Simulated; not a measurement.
# AlGaN₂ (P3m1), frozen normal mode

All numbers below come from DFT r2SCAN, scalar-relativistic, plane waves, PAW. The runs took a 500 eV cutoff, a Γ-centred 12×12×4 mesh and Gaussian smearing (0.05 eV). No spin polarisation. Energies are free energies at this smearing, counted from the undisturbed cell; pressure is positive in compression.

Reference structure (relaxed at this level; it needn't be the usual structure):

```
Al Ga N
1.0
     3.14336    0.00000    0.00000
    -1.57168    2.72223    0.00000
     0.00000    0.00000   10.18610
Al Ga N
2 2 4
Direct
  0.00000 0.00000 0.49966
  0.00000 0.00000 0.99966
  0.66667 0.33333 0.24865
  0.66667 0.33333 0.74865
  0.66667 0.33333 0.05610
  0.66667 0.33333 0.55610
  0.00000 0.00000 0.31379
  0.00000 0.00000 0.81379
```

A zone-centre mode of this cell is frozen in: each atom moves by x times its row below, so x is the largest displacement.
```
atom ux uy uz
 Al1  -0.499  0.000  0.000
 Al2  -0.003  0.000  0.000
 Ga3  -0.011  0.000  0.000
 Ga4  -0.002  0.000  0.000
  N5   0.009  0.000  0.000
  N6   1.000  0.000  0.000
  N7   0.087  0.000  0.000
  N8  -0.061  0.000  0.000
```

```csv
x (Å),ΔE (meV/cell),force along the mode (eV/Å),pressure (GPa)
-0.1200,238.1,4.08,1.0
-0.0600,58.3,1.96,0.3
0.0000,0.0,0.00,0.0
0.0300,14.5,-0.97,0.1
0.0900,132.3,-2.99,0.6
0.1050,181.1,-3.52,0.8
```

By symmetry 0.1200 repeats -0.1200, -0.0900 repeats 0.0900, 0.0600 repeats -0.0600, -0.0300 repeats 0.0300 in energy, with the opposite slope along the path.

Cost: 6 runs of about 13 core-minutes in all, on Arm Neoverse V2 (shared hosts).